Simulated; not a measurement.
# InAgTe₂ (R-3m): electronic heat capacity and spin susceptibility from the density of states

Theory: DFT PBE, scalar-relativistic, plane waves, PAW.

Settings: cutoff 420 eV, Γ-centred mesh 12×12×12 on the computed 4-atom cell, Gaussian smearing of 0.10 eV; no spin polarisation.

Relaxed cell: R-3m, a = 4.288 Å, b = 4.288 Å, c = 20.872 Å, α = 90.00°, β = 90.00°, γ = 120.00°, 4 atoms in the primitive cell. Whether it is the stable form of this composition wasn't checked.

The density of states at the Fermi level is 2.628 states/eV in the cell of 4 atoms (1 formula unit; both spins, tetrahedra on a 18×18×18 mesh).

Question: What Sommerfeld coefficient and Pauli susceptibility does this give?

Answer: Per formula unit N(E_F) = 2.628 states/eV. γ = (π²/3) k_B² N(E_F) N_A = 2.357 mJ/(mol K²) per state/eV, so γ = 6.2 mJ/(mol K²), a mole of formula units. χ_P = μ_B² N(E_F) N_A = 3.23×10⁻⁵ emu/mol per state/eV gives 8.5×10⁻⁵ emu/mol. This is the bare band result: a measured γ of the same phase is as a rule larger by a factor 1 + λ from phonons and spin fluctuations, the spin part of χ is larger by the Stoner factor, and a measured χ also holds orbital and core terms. N(E_F) at one energy is sensitive to the mesh where the density of states has sharp peaks.

Spin-orbit coupling is left out, which matters for the bands of heavy elements.

Cost: 1 run of about 1.8 core-minutes, on Intel Xeon 6975P-C (Granite Rapids) (shared hosts).